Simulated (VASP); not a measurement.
Runs of VASP 6.6.1 on CaMn2As2. The structure is trigonal, space group P-3m1 (No. 164). Conventional cell: a = 4.000 Å, b = 4.000 Å, c = 6.996 Å, α = 90.00°, β = 90.00°, γ = 120.00°. Ca (site symmetry -3m) is surrounded by 6 As at 2.99 Å. Mn (site symmetry 3m) has 4 As at 2.41 to 2.44 Å as nearest neighbours. As (site symmetry 3m) has 4 Mn at 2.41 to 2.44 Å as nearest neighbours. The cell is a database's computed one.

```csv
level,potentials or basis,k mesh,cutoff (eV),gap on the mesh (eV),pressure (GPa),moment (μB),largest force (eV/Å)
r2SCAN,"VASP PAW PBE potentials, release 64 (Ca_sv, Mn_pv, As)",10 × 10 × 5,520,none,10.2,8.35,(b)
PBEsol,"VASP PAW PBE potentials, release 64 (Ca_sv, Mn_sv, As_d)",10 × 10 × 5,600,none,-5.1,5.16,0.29
PBEsol,"VASP PAW PBE potentials, release 64 (Ca_pv, Mn, As)",10 × 10 × 5,500,none,-4.3,5.16,0.24
PBEsol,"VASP PAW PBE potentials, release 64 (Ca_sv, Mn_pv, As)",10 × 10 × 5,700,none,-4.3,5.16,(c)
PBEsol,"VASP PAW PBE potentials, release 64 (Ca_sv, Mn_pv, As)",13 × 13 × 7,520,none,-4.4,5.13,(a)
```

Alike in all rows: task electric field gradients; spin collinear, ferromagnetic start; cell as given; smearing fermi-dirac 0.05 eV.

Estimate the missing entries.

(a) 0.28; (b) 1.49; (c) 0.26.

Caveats: the PAW data sets were made with another functional, which shifts forces and pressure a little; only a ferromagnetic start was run, and an antiferromagnetic order may lie lower in energy.

A k mesh can miss the band edges, and the runs leave out spin-orbit coupling on As.

A gap of «none» marks a metal or a gap under the smearing width.

The runs don't all hold the same shells in valence.

Timing: 5 timed runs behind this (inputs of 5 atoms) took 5.2 to 28 min of wall time each (median 11 min), on one MPI rank of Intel Xeon 6975P-C (Granite Rapids). Launch command: `mpirun -np 1 vasp_std > vasp.out`. The hosts were shared, so the times are rough.
